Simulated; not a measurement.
**AgBr (Fm-3m): from the first guess to the electronic structure**

Task: find the zero-pressure cell of AgBr (Fm-3m) and describe its electrons.

Computed with an electronic-structure code (DFT PBE, scalar-relativistic, plane waves, PAW, unless a step's input says otherwise).

3 further runs of the same task are left out: 2 that didn't finish, 1 set aside as unsound or not needed. Runs told in other sessions of the task aren't counted.

### 1 The starting structure

The structure is cubic, space group Fm-3m (No. 225). The conventional cell has a = 5.791 Å, b = 5.791 Å, c = 5.791 Å, α = 90.00°, β = 90.00°, γ = 90.00°. Ag (site symmetry m-3m) has 6 Br at 2.90 Å in its first shell of neighbours. Br (site symmetry m-3m) is surrounded by 6 Ag at 2.90 Å.

As a file:

```cif
data_structure
_symmetry_space_group_name_H-M 'Fm-3m'
_symmetry_Int_Tables_number 225
_cell_length_a 5.7913
_cell_length_b 5.7913
_cell_length_c 5.7913
_cell_angle_alpha 90.000
_cell_angle_beta 90.000
_cell_angle_gamma 90.000
_cell_volume 194.23
loop_
_atom_site_label
_atom_site_type_symbol
_atom_site_symmetry_multiplicity
_atom_site_Wyckoff_symbol
_atom_site_fract_x
_atom_site_fract_y
_atom_site_fract_z
_atom_site_occupancy
Ag1 Ag 4 b 0.50000 0.00000 0.00000 1
Br1 Br 4 a 0.00000 0.00000 0.00000 1
```

### 2 At the starting volume

input.yaml

```yaml
crystal:
  lattice:
    - [0.0, 2.8956382764, 2.8956382764]
    - [2.8956382764, 0.0, 2.8956382764]
    - [2.8956382764, 2.8956382764, 0.0]
  atoms:
    - { symbol: Ag, position: [0.5, 0.5, 0.5] }
    - { symbol: Br, position: [0.0, 0.0, 0.0] }
basis:
  ecutwfc: 420
  ecutrho_ratio: 4
kpoints:
  mp_grid: { grid: [10, 10, 10] }
hamiltonian:
  xc: pbe
scf:
  occupations: { method: gaussian, width: 0.05 }
output:
  forces: true
  stress: true
  eigenvalues: true
```

The run is started by

```sh
$ dft run input.yaml --threads 2 --pin off --max-ram 2662MiB --backend cpu --events-out ev --progress --plain --runs-dir out
```

Further steps of the session: A step to a new volume; A step to a new volume; The electronic structure.

**Question.** What will these runs give? Wanted: space group; conventional cell; volume; pressure; gap; Bader charges; highest ELF outside the cores.

The runs gave:

```
                     quantity                                                                      value
                  space group                                                            Fm-3m (No. 225)
            conventional cell  a = 5.841 Å, b = 5.841 Å, c = 5.841 Å, α = 90.00°, β = 90.00°, γ = 90.00°
                       volume                                                             24.904 Å³/atom
                     pressure                                                                   0.01 GPa
                          gap                                              0.69 eV on the path, indirect
                Bader charges                                                       Ag +0.48; Br -0.48 e
highest ELF outside the cores                                                  0.88, about 0.8 Å from Br
```

In words: From the first run shown, the volume went from 24.28 to 24.90 Å³/atom (+2.6 %) in 3 runs, where the pressure is zero within 0.01 GPa. It has an indirect gap of 0.69 eV on the path (valence top at L, conduction bottom at Γ); the top 0.3 eV of the valence band is led by Br 4p (59 % of the projected weight, then Ag 4d with 41 %), the lowest 2 eV of the conduction band by Ag 5s (77 % of the projected weight). It is the Kohn-Sham gap of a semilocal functional; such gaps usually fall short of measured ones. The Bader partition leaves Ag most positive, at +0.48 e. Against the measured lattice constant a of AgBr, 5.7745 Å (299.15 K; a printed reference work, data compilation), the calculated 5.841 Å is off by +1.1 %. The calculation is for 0 K without zero-point motion.

**Sources of the measured values.**

The firmest quantities here are the spin-orbit separations in X-ray photoemission from powders, since a rigid shift of the energy scale leaves them unchanged. The Br 3d separation is about 1.1 eV in a hydrothermal powder with metallic silver at its surface [4] and about 1.2 eV in solvothermal microcrystals made from LiBr with PVP [3]. The latter also give an Ag 3d separation of 6.0 eV [3].

The absolute Br 3d₅/₂ and 3d₃/₂ binding energies differ more: 67.9 and 69.0 eV for the hydrothermal powder [4], against 66.8 and 68.0 eV for the microcrystals, referred to C 1s at 284.6 eV [3]. Charge referencing may account for much of the offset. On the same scale, the microcrystals give Ag 3d₅/₂ at 367.5 eV and 3d₃/₂ at 373.5 eV, assigned to Ag⁺ in AgBr or Ag₂O [3]. The spin-orbit labels printed in [3] are interchanged and are corrected here.

For the optical gap, an absorption edge near 470 nm in precipitated particles converts to 2.64 eV [2], close to the usual indirect gap of about 2.6 eV. Lattice vibrations lower this gap relative to a static-lattice calculation.

Two gap values are more doubtful. Diffuse reflectance of microcrystals made from KBr gives about 2.40 eV [3], which is low for AgBr. A Tauc plot of (Ahν)² for a precipitated powder gives 2.60 eV [1], but that form presumes direct transitions, which in AgBr begin far higher.

Sources

[1] "Hydrothermal and Co-Precipitation Combined with Photo-Reduced Preparation of Ag/AgBr/MgBi2O6 Composites for Visible Light Degradation Toward Organics" (2024, doi:10.3390/nano14231865)
[2] "Magnetically Separable Fe3O4/AgBr Hybrid Materials: Highly Efficient Photocatalytic Activity and Good Stability" (2015, doi:10.1186/s11671-015-0952-x)
[3] "Shape tailoring of AgBr microstructures: effect of the cations of different bromide sources and applied surfactants" (2021, doi:10.1039/d0ra09144h)
[4] "Photocatalytic degradation of 2,4-dichlorophenol using nanomaterials silver halide catalysts" (2024, doi:10.1007/s11356-024-31921-1)

From a printed reference work, data compilation, for a bulk crystal of AgBr at 299.15 K: lattice constant a 5.7745 Å.
